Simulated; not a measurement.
# Ag3SI: reading a single point

```
Ag S I
1.0
     4.92675    0.00000    0.00000
     0.00000    4.92675    0.00000
     0.00000    0.00000    4.92675
Ag S I
3 1 1
Cartesian
  2.6112 4.3823 0.0862
  0.0862 2.6112 4.3823
  4.3823 0.0862 2.6112
  0.1572 0.1572 0.1572
  2.4634 2.4634 2.4634
```

Level: r2SCAN, no spin polarisation; 500 eV; 6×6×6 Γ-centred mesh; cold occupations (width 0.0373 eV); the program, fixed geometry.

(1) Which atom feels the largest force, and which way?

(2) Which orbitals make up the band edges?

(3) What is the formation energy?

(4) Is there a gap, and of what kind?

(5) Is the cell too large or too small?

Origin: a database entry at a rescaled volume. Caveats: no spin-orbit coupling, which can shift this gap by tenths of an eV.

Run time, from a saved density: 110 s on 1 thread of Intel(R) Xeon(R) 6975P-C (Granite Rapids), with other jobs on the host, peak memory 0.97 GiB. The time holds forces, stress, Bader, DOS, bands, ELF.

## Answers

(1) The largest is on S4: 0.12 eV/Å, components (0.07, 0.07, 0.07). It makes 68° with the line to a nearest neighbour, Ag1 at 2.55 Å.

(2) Within 0.7 eV of the edges, the states project mainly on Ag d (32 %), S p (31 %) and I p (30 %) below the gap and on Ag s (52 %), S s (16 %) and S p (13 %) above it.

(3) -0.17 eV an atom against the elements' usual phases (free molecules for gases, crystals otherwise, with no correction for O₂ or N₂), so it is bound against them; other compounds may still compete. Relaxing would lower it.

(4) The gap is 1.00 eV, indirect (the least direct gap found is 1.45 eV). A semilocal functional usually gives too small a gap.

(5) The pressure is -0.4 GPa (compression positive), so with the atoms held at these fractions the cell is close to zero pressure.
